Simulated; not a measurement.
input.yaml

```yaml
crystal:
  lattice:
    - [3.5761385075, 0.0, 0.0]
    - [0.0, 3.5761385075, 0.0]
    - [0.0, 0.0, 3.5761385075]
  atoms:
    - { symbol: Li, position: [0.5, 0.5, 0.5] }
    - { symbol: Pb, position: [0.0, 0.0, 0.0] }
basis:
  ecutwfc: 420
kpoints:
  mp_grid: { grid: [12, 12, 12] }
hamiltonian:
  xc: pbe
  dispersion: d3bj
scf:
  occupations: { method: gaussian, width: 0.1 }
output:
  forces: true
  stress: true
  eigenvalues: true
relax:
  adjacent_minimum: "off"
  f_tol: 0.005
  max_steps: 50
  cell: { stress_tol: 0.05 }
```

Run as
```bash
dft run input.yaml --threads 1 --pin off --max-ram 2560MiB --backend cpu --events-out ev --progress --plain --runs-dir out
```

All numbers below come from DFT PBE+D3(BJ), scalar-relativistic, plane waves, PAW.

Part of what the program printed, abridged:

```
Pseudopotentials: kind: paw
Pseudopotential: Li, paw, valence charge 3, recommended cutoff 420 eV (normal)
Pseudopotential: Pb, paw, valence charge 14, recommended cutoff 420 eV (normal)
Functional definition: PBE
Crystal: 2 atoms, lattice volume = 45.734 Å³
Basis set: ecut = 420 eV, 895 PW (Γ), exchange–correlation on 48×48×48 points (8 copies of the dense FFT grid, shifted against one another)
Bands: 13, of which v1, the nominal top of the filled ones, is band 9 counted from 1 (8 counted from 0)
Symmetry: 48 space group operations
Space group: Pm-3m (ITA 221), of the structure as read, at distance tolerance 3.6e-5 Å
k-points: 84 of 1728
Initial density: superposition of atomic densities (neutral atoms: chi_scale 0, normalization atom), corrected by the library's trained network
Initial wavefunctions: pseudopotential atomic-orbital guess
Functional: x = pbe(κ = 0.804, μ = 0.21951497), c = pbe(β = 0.06672455)
SCF iter   1: F=—  HF=-12112.266719 eV  |F-HF|=—  |Δ(HF+E_count)|=         —  Δρ=6.41e-4  dr2=6.65e-5  ethr=1.77e-3  ⟨swp⟩=6.0  Hψ=6252  notcnv=0
SCF iter   2: F=—  HF=-12112.266023 eV  |F-HF|=—  |Δ(HF+E_count)|=   6.96e-4  Δρ=3.93e-4  dr2=7.69e-5  ethr=3.91e-7  ⟨swp⟩=2.4  Hψ=2541  notcnv=0
SCF iter   3: F=—  HF=-12112.265994 eV  |F-HF|=—  |Δ(HF+E_count)|=   2.93e-5  Δρ=1.18e-4  dr2=2.87e-6  ethr=3.91e-7  ⟨swp⟩=2.0  Hψ=1682  notcnv=0
SCF iter   4: F=—  HF=-12112.266000 eV  |F-HF|=—  |Δ(HF+E_count)|=   5.96e-6  Δρ=4.58e-5  dr2=3.69e-7  ethr=1.69e-8  ⟨swp⟩=2.0  Hψ=1314  notcnv=0
SCF iter   5: F=-12112.266001 eV  HF=-12112.266001 eV  |F-HF|=8.57e-9  |Δ(HF+E_count)|=   1.23e-6  Δρ=8.82e-6  dr2=3.16e-8  ethr=2.17e-9  ⟨swp⟩=2.3  Hψ=1444  notcnv=0
SCF iter   6: F=-12112.266001 eV  HF=-12112.266001 eV  |F-HF|=1.18e-9  |Δ(HF+E_count)|=   2.27e-8  Δρ=1.30e-6  dr2=1.43e-9  ethr=1.86e-10  ⟨swp⟩=4.3  Hψ=4874  notcnv=0
SCF 1 converged in 6 iterations: F = -12112.266001 eV  dr2 = 1.43e-9
relax step   1: F+E_penalty+E_count = -12112.26600118 eV  Δ(F+E_penalty+E_count) = +0.000e0 eV  max|allowed force component| = 1.252e-29 eV/Å  Δτ_max = 0.0000 Å  P = -2.211 GPa  Ω = 45.734 Å³  (6 SCF iters, dr2 threshold 1.00e-7 eV, accepted)
Crystal: 2 atoms, lattice volume = 42.155 Å³
Basis set: ecut = 420 eV, 799 PW (Γ), exchange–correlation on 48×48×48 points (8 copies of the dense FFT grid, shifted against one another)
Initial density: handed on by an earlier stage of this run
Initial wavefunctions: those handed on with the density
SCF iter   1: F=—  HF=-12112.288845 eV  |F-HF|=—  |Δ(HF+E_count)|=         —  Δρ=1.78e-3  dr2=2.04e-3  ethr=1.05e-5  ⟨swp⟩=2.1  Hψ=8701  notcnv=0
SCF iter   2: F=—  HF=-12112.287744 eV  |F-HF|=—  |Δ(HF+E_count)|=   1.10e-3  Δρ=9.16e-4  dr2=1.59e-4  ethr=1.05e-5  ⟨swp⟩=2.6  Hψ=1693  notcnv=0
SCF iter   3: F=—  HF=-12112.287653 eV  |F-HF|=—  |Δ(HF+E_count)|=   9.12e-5  Δρ=2.69e-4  dr2=1.22e-5  ethr=9.33e-7  ⟨swp⟩=2.2  Hψ=1474  notcnv=0
SCF iter   4: F=—  HF=-12112.287652 eV  |F-HF|=—  |Δ(HF+E_count)|=   7.76e-7  Δρ=4.57e-5  dr2=6.51e-7  ethr=7.18e-8  ⟨swp⟩=1.9  Hψ=1217  notcnv=0
SCF iter   5: F=-12112.287652 eV  HF=-12112.287652 eV  |F-HF|=2.15e-10  |Δ(HF+E_count)|=   2.28e-7  Δρ=1.58e-6  dr2=4.47e-10  ethr=1.18e-9  ⟨swp⟩=6.3  Hψ=5540  notcnv=0
SCF 2 converged in 5 iterations: F = -12112.287652 eV  dr2 = 4.47e-10
relax step   2: F+E_penalty+E_count = -12112.28765198 eV  Δ(F+E_penalty+E_count) = -2.165e-2 eV  max|allowed force component| = 9.943e-31 eV/Å  Δτ_max = 0.0000 Å  P = +0.511 GPa  Ω = 42.155 Å³  energy of the carried Pulay correction = +3.574e-4 eV  (5 SCF iters, dr2 threshold 2.00e-7 eV, accepted)
Crystal: 2 atoms, lattice volume = 42.783 Å³
Basis set: ecut = 420 eV, 847 PW (Γ), exchange–correlation on 48×48×48 points (8 copies of the dense FFT grid, shifted against one another)
SCF iter   1: F=—  HF=-12112.288521 eV  |F-HF|=—  |Δ(HF+E_count)|=         —  Δρ=3.39e-4  dr2=7.62e-5  ethr=1.31e-7  ⟨swp⟩=3.1  Hψ=8921  notcnv=0
SCF iter   2: F=—  HF=-12112.288454 eV  |F-HF|=—  |Δ(HF+E_count)|=   6.63e-5  Δρ=1.74e-4  dr2=5.89e-6  ethr=1.31e-7  ⟨swp⟩=2.0  Hψ=1726  notcnv=0
SCF iter   3: F=—  HF=-12112.288452 eV  |F-HF|=—  |Δ(HF+E_count)|=   2.42e-6  Δρ=5.14e-5  dr2=4.62e-7  ethr=1.32e-8  ⟨swp⟩=2.9  Hψ=1827  notcnv=0
SCF iter   4: F=-12112.288452 eV  HF=-12112.288452 eV  |F-HF|=7.20e-9  |Δ(HF+E_count)|=   3.84e-8  Δρ=8.41e-6  dr2=2.38e-8  ethr=4.50e-10  ⟨swp⟩=6.7  Hψ=5248  notcnv=0
SCF 3 converged in 4 iterations: F = -12112.288452 eV  dr2 = 2.38e-8
relax step   3: F+E_penalty+E_count = -12112.28845181 eV  Δ(F+E_penalty+E_count) = -7.998e-4 eV  max|allowed force component| = 4.766e-31 eV/Å  Δτ_max = 0.0000 Å  P = -0.061 GPa  Ω = 42.783 Å³  energy of the carried Pulay correction = +2.911e-4 eV  (4 SCF iters, dr2 threshold 2.00e-7 eV, accepted)
Crystal: 2 atoms, lattice volume = 42.716 Å³
SCF iter   1: F=—  HF=-12112.288499 eV  |F-HF|=—  |Δ(HF+E_count)|=         —  Δρ=3.33e-5  dr2=9.59e-7  ethr=1.90e-9  ⟨swp⟩=3.9  Hψ=8805  notcnv=0
SCF iter   2: F=—  HF=-12112.288472 eV  |F-HF|=—  |Δ(HF+E_count)|=   2.69e-5  Δρ=1.60e-5  dr2=6.55e-8  ethr=1.90e-9  ⟨swp⟩=2.0  Hψ=1812  notcnv=0
SCF iter   3: F=-12112.288472 eV  HF=-12112.288472 eV  |F-HF|=2.50e-9  |Δ(HF+E_count)|=   3.55e-8  Δρ=4.13e-6  dr2=3.47e-9  ethr=4.76e-11  ⟨swp⟩=5.6  Hψ=4130  notcnv=0
SCF 4 converged in 3 iterations: F = -12112.288472 eV  dr2 = 3.47e-9
relax step   4: F+E_penalty+E_count = -12112.28847208 eV  Δ(F+E_penalty+E_count) = -2.027e-5 eV  max|allowed force component| = 6.081e-31 eV/Å  Δτ_max = 0.0000 Å  P = -0.002 GPa  Ω = 42.716 Å³  energy of the carried Pulay correction = +2.982e-4 eV  (3 SCF iters, dr2 threshold 9.24e-9 eV, accepted)
Initial wavefunctions: pseudopotential atomic-orbital guess (no wavefunctions were taken with the density)
SCF iter   1: F=—  HF=-12112.288216 eV  |F-HF|=—  |Δ(HF+E_count)|=         —  Δρ=8.27e-5  dr2=5.83e-7  ethr=5.17e-7  ⟨swp⟩=2.7  Hψ=9045  notcnv=0
SCF iter   2: F=—  HF=-12112.288188 eV  |F-HF|=—  |Δ(HF+E_count)|=   2.79e-5  Δρ=3.79e-5  dr2=1.05e-7  ethr=3.43e-9  ⟨swp⟩=2.0  Hψ=1771  notcnv=0
SCF iter   3: F=—  HF=-12112.288188 eV  |F-HF|=—  |Δ(HF+E_count)|=   1.05e-7  Δρ=6.71e-6  dr2=4.58e-9  ethr=6.17e-10  ⟨swp⟩=2.3  Hψ=1438  notcnv=0
SCF iter   4: F=—  HF=-12112.288188 eV  |F-HF|=—  |Δ(HF+E_count)|=   4.14e-9  Δρ=1.15e-6  dr2=1.53e-10  ethr=2.69e-11  ⟨swp⟩=2.0  Hψ=1714  notcnv=0
SCF iter   5: F=-12112.288188 eV  HF=-12112.288188 eV  |F-HF|=3.64e-12  |Δ(HF+E_count)|=  1.93e-10  Δρ=7.76e-8  dr2=1.31e-12  ethr=1.00e-12  ⟨swp⟩=6.7  Hψ=5078  notcnv=0
SCF 5 converged in 5 iterations: F = -12112.288188 eV  dr2 = 1.31e-12
SCF converged after 5 iterations
Free energy (F): -12112.288188 eV
Harris-Foulkes:  -12112.288188 eV  (|F-HF|=3.64e-12)
Internal energy: -12112.284376 eV  (E = F + TS)
E sigma→0 (E₀):  -12112.286282 eV
Entropy (-TS):   -0.003813 eV (-1.906 meV/atom)
Fermi energy:    8.724507 eV
--- Per-component energies (eV) ---
  E_band       = -135.811301
  E_kinetic    = 312.751130
  E_local      = -1220.234854  (includes V_loc(G=0)·N_el)
  E_nonlocal   = 316.246105
  E_hartree    = 476.147081
  E_xc         = -231.620060
  E_vxc        = -146.654527  (∫ρ·V_xc dr)
  E_paw        = -10428.179237  (= ΣΔE_a)
  E_vpaw       = -350.213369  (= ΣTr[D̂ρ^β])
  E_aug_tail   = 0.000063  (compensation charges beyond the density's cutoff)
  E_ewald      = -1336.730094
  E_disp       = -0.664509  (pairwise vdW)
  E_smearing   = -0.003813  (= −TS)
--- Forces (eV/Å), atoms counted from 1 ---
  atom   1  Li     0.00000000     0.00000000     0.00000000
  atom   2  Pb     0.00000000     0.00000000     0.00000000
--- Stress (GPa, compression-positive) ---
       -0.004169       0.000000       0.000000
        0.000000      -0.004169       0.000000
        0.000000       0.000000      -0.004169
  P = ⅓ Tr σ = -0.0042 GPa (-0.042 kbar)
--- Band table (eV; the first three rows and the last of 84) ---
  k-point 0: bands = ["-38.0062", "-8.2511", "-8.2511", "-7.9767", "-7.9767", "-7.9767", "-1.9960", "10.9973", "10.9973", "10.9973", "14.4346", "15.2237", "15.2237"]
  k-point 1: bands = ["-38.0061", "-8.2500", "-8.2349", "-7.9826", "-7.9826", "-7.9762", "-1.9241", "10.1789", "11.0969", "11.0969", "14.5844", "15.2824", "16.0282"]
  k-point 2: bands = ["-38.0058", "-8.2470", "-8.1908", "-7.9986", "-7.9986", "-7.9748", "-1.7121", "8.6778", "11.3904", "11.3904", "14.6574", "15.4584", "17.8338"]
  k-point 83: bands = ["-38.0021", "-8.1668", "-8.1668", "-8.1668", "-7.8367", "-7.8367", "3.0865", "8.0607", "8.0607", "8.0607", "11.1772", "11.1772", "11.1772"]
--- Relaxed structure (4 steps of the walk, 4 accepted, 1 SCFs on fresh bases) ---
  F+E_penalty+E_count = -12112.28818831 eV   max|allowed force component| = 6.738e-31 eV/Å   (the final SCF, on the basis selected at the relaxed cell)
  cell:  # Å, volume = 42.7155 Å³
    - [3.49565475, 0.0, 0.0]
    - [0.0, 3.49565475, 0.0]
    - [0.0, 0.0, 3.49565475]
  atoms:
    - { symbol: Li, position: [0.5, 0.5, 0.5] }
    - { symbol: Pb, position: [0.0, 0.0, 0.0] }
```

The relaxation met its thresholds.

Spin–orbit coupling is left out, which can shift energies with elements as heavy as these.

Run time: the PBE+D3(BJ) cell relaxation behind this (2 atoms in its input) took 16 s of wall time on one thread (processor not recorded). The program was a development build.
